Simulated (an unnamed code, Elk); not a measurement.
## Density of states of Tc

```cif
data_structure
_symmetry_space_group_name_H-M 'Fm-3m'
_symmetry_Int_Tables_number 225
_cell_length_a 3.9000
_cell_length_b 3.9000
_cell_length_c 3.9000
_cell_angle_alpha 90.000
_cell_angle_beta 90.000
_cell_angle_gamma 90.000
_cell_volume 59.32
loop_
_atom_site_label
_atom_site_type_symbol
_atom_site_symmetry_multiplicity
_atom_site_Wyckoff_symbol
_atom_site_fract_x
_atom_site_fract_y
_atom_site_fract_z
_atom_site_occupancy
Tc1 Tc 4 a 0.00000 0.00000 0.00000 1
```

The runs use the primitive cell with vectors (0.000, 1.950, 1.950), (1.950, 0.000, 1.950), (1.950, 1.950, 0.000) Å, to which the k mesh refers.

The cell comes from COD entry 1534910, which wasn't checked; take it as a given geometry.

These are results of DFT, PBE, all-electron APW+lo, Dirac cores, scalar-relativistic bands (Elk 11.2.3 with local patches), not measurements.

Numerical set-up: a Γ-centred 13×13×13 k mesh, Fermi–Dirac smearing of 0.0544 eV, R·Kmax = 8 on the mean sphere radius, lmax = 10, no spin polarisation; the unnamed code's LAPW agrees with Elk's plain run of this crystal in finding no gap (where the two part, Elk's levels and gaps are left out).

Q: Which of the resolved shells contributes most within 0.3 eV of the Fermi level?

A: Tc d, with 79 % of all states there; Tc p follows with 4 %.

Q: Where is the centre of the filled Tc d states between -15 eV and the top of the filled states?

A: -2.51 eV from the Fermi level.

Q: Tabulate the density of states.

A: States per eV and cell, averaged over 0.4 eV, from -7.4 to 6.6 eV, with energies (bin centres) from the Fermi level; empty bins are left out. The partial columns, the largest 5 alone, are parts inside the muffin-tin spheres by angular momentum, or the part between the spheres (interstitial), summed over atoms of an element.
```json
{"E (eV)": "-7.4", "total": "0.01", "Tc d": "0.00", "interstitial": "0.00", "Tc p": "0.00", "Tc s": "0.00", "Tc f": "0.00"}
{"E (eV)": "-7.0", "total": "0.03", "Tc d": "0.00", "interstitial": "0.02", "Tc p": "0.00", "Tc s": "0.01", "Tc f": "0.00"}
{"E (eV)": "-6.6", "total": "0.06", "Tc d": "0.00", "interstitial": "0.03", "Tc p": "0.00", "Tc s": "0.03", "Tc f": "0.00"}
{"E (eV)": "-6.2", "total": "0.09", "Tc d": "0.00", "interstitial": "0.04", "Tc p": "0.00", "Tc s": "0.04", "Tc f": "0.00"}
{"E (eV)": "-5.8", "total": "0.14", "Tc d": "0.02", "interstitial": "0.07", "Tc p": "0.01", "Tc s": "0.05", "Tc f": "0.00"}
{"E (eV)": "-5.4", "total": "0.38", "Tc d": "0.14", "interstitial": "0.15", "Tc p": "0.01", "Tc s": "0.08", "Tc f": "0.00"}
{"E (eV)": "-5.0", "total": "0.98", "Tc d": "0.47", "interstitial": "0.35", "Tc p": "0.03", "Tc s": "0.14", "Tc f": "0.00"}
{"E (eV)": "-4.7", "total": "1.58", "Tc d": "0.85", "interstitial": "0.51", "Tc p": "0.05", "Tc s": "0.16", "Tc f": "0.00"}
{"E (eV)": "-4.3", "total": "1.65", "Tc d": "0.99", "interstitial": "0.49", "Tc p": "0.06", "Tc s": "0.11", "Tc f": "0.01"}
{"E (eV)": "-3.9", "total": "1.25", "Tc d": "0.79", "interstitial": "0.35", "Tc p": "0.05", "Tc s": "0.05", "Tc f": "0.01"}
{"E (eV)": "-3.5", "total": "1.01", "Tc d": "0.67", "interstitial": "0.27", "Tc p": "0.05", "Tc s": "0.02", "Tc f": "0.01"}
{"E (eV)": "-3.1", "total": "1.16", "Tc d": "0.78", "interstitial": "0.30", "Tc p": "0.06", "Tc s": "0.01", "Tc f": "0.01"}
{"E (eV)": "-2.7", "total": "1.02", "Tc d": "0.71", "interstitial": "0.24", "Tc p": "0.05", "Tc s": "0.01", "Tc f": "0.01"}
{"E (eV)": "-2.3", "total": "1.14", "Tc d": "0.80", "interstitial": "0.26", "Tc p": "0.05", "Tc s": "0.02", "Tc f": "0.01"}
{"E (eV)": "-2.0", "total": "1.36", "Tc d": "0.94", "interstitial": "0.30", "Tc p": "0.08", "Tc s": "0.02", "Tc f": "0.01"}
{"E (eV)": "-1.6", "total": "1.88", "Tc d": "1.34", "interstitial": "0.39", "Tc p": "0.10", "Tc s": "0.03", "Tc f": "0.01"}
{"E (eV)": "-1.2", "total": "1.54", "Tc d": "1.15", "interstitial": "0.29", "Tc p": "0.07", "Tc s": "0.02", "Tc f": "0.01"}
{"E (eV)": "-0.8", "total": "1.15", "Tc d": "0.84", "interstitial": "0.22", "Tc p": "0.07", "Tc s": "0.02", "Tc f": "0.01"}
{"E (eV)": "-0.4", "total": "1.13", "Tc d": "0.83", "interstitial": "0.21", "Tc p": "0.07", "Tc s": "0.01", "Tc f": "0.01"}
{"E (eV)": "0.0", "total": "1.14", "Tc d": "0.89", "interstitial": "0.18", "Tc p": "0.05", "Tc s": "0.01", "Tc f": "0.01"}
{"E (eV)": "0.4", "total": "1.25", "Tc d": "1.01", "interstitial": "0.17", "Tc p": "0.04", "Tc s": "0.01", "Tc f": "0.01"}
{"E (eV)": "0.7", "total": "1.04", "Tc d": "0.87", "interstitial": "0.13", "Tc p": "0.03", "Tc s": "0.01", "Tc f": "0.01"}
{"E (eV)": "1.1", "total": "0.94", "Tc d": "0.81", "interstitial": "0.10", "Tc p": "0.02", "Tc s": "0.01", "Tc f": "0.01"}
{"E (eV)": "1.5", "total": "0.90", "Tc d": "0.79", "interstitial": "0.08", "Tc p": "0.02", "Tc s": "0.00", "Tc f": "0.01"}
{"E (eV)": "1.9", "total": "1.00", "Tc d": "0.90", "interstitial": "0.07", "Tc p": "0.02", "Tc s": "0.00", "Tc f": "0.01"}
{"E (eV)": "2.3", "total": "1.41", "Tc d": "1.29", "interstitial": "0.09", "Tc p": "0.02", "Tc s": "0.01", "Tc f": "0.01"}
{"E (eV)": "2.7", "total": "1.44", "Tc d": "1.33", "interstitial": "0.08", "Tc p": "0.02", "Tc s": "0.01", "Tc f": "0.01"}
{"E (eV)": "3.1", "total": "0.76", "Tc d": "0.68", "interstitial": "0.05", "Tc p": "0.02", "Tc s": "0.01", "Tc f": "0.00"}
{"E (eV)": "3.4", "total": "0.33", "Tc d": "0.26", "interstitial": "0.04", "Tc p": "0.02", "Tc s": "0.01", "Tc f": "0.00"}
{"E (eV)": "3.8", "total": "0.27", "Tc d": "0.18", "interstitial": "0.05", "Tc p": "0.03", "Tc s": "0.01", "Tc f": "0.00"}
{"E (eV)": "4.2", "total": "0.28", "Tc d": "0.18", "interstitial": "0.05", "Tc p": "0.03", "Tc s": "0.01", "Tc f": "0.00"}
{"E (eV)": "4.6", "total": "0.28", "Tc d": "0.17", "interstitial": "0.06", "Tc p": "0.04", "Tc s": "0.01", "Tc f": "0.00"}
{"E (eV)": "5.0", "total": "0.28", "Tc d": "0.16", "interstitial": "0.06", "Tc p": "0.04", "Tc s": "0.01", "Tc f": "0.00"}
{"E (eV)": "5.4", "total": "0.28", "Tc d": "0.15", "interstitial": "0.07", "Tc p": "0.05", "Tc s": "0.01", "Tc f": "0.00"}
{"E (eV)": "5.8", "total": "0.27", "Tc d": "0.14", "interstitial": "0.07", "Tc p": "0.05", "Tc s": "0.01", "Tc f": "0.00"}
{"E (eV)": "6.1", "total": "0.26", "Tc d": "0.13", "interstitial": "0.07", "Tc p": "0.05", "Tc s": "0.01", "Tc f": "0.00"}
{"E (eV)": "6.5", "total": "0.25", "Tc d": "0.12", "interstitial": "0.07", "Tc p": "0.05", "Tc s": "0.01", "Tc f": "0.00"}
```

Wall-clock times: unnamed code, 24 s on one thread of Arm Neoverse V1. The times give a sense of scale. Some hosts were shared with other jobs. The unnamed code was a development build.
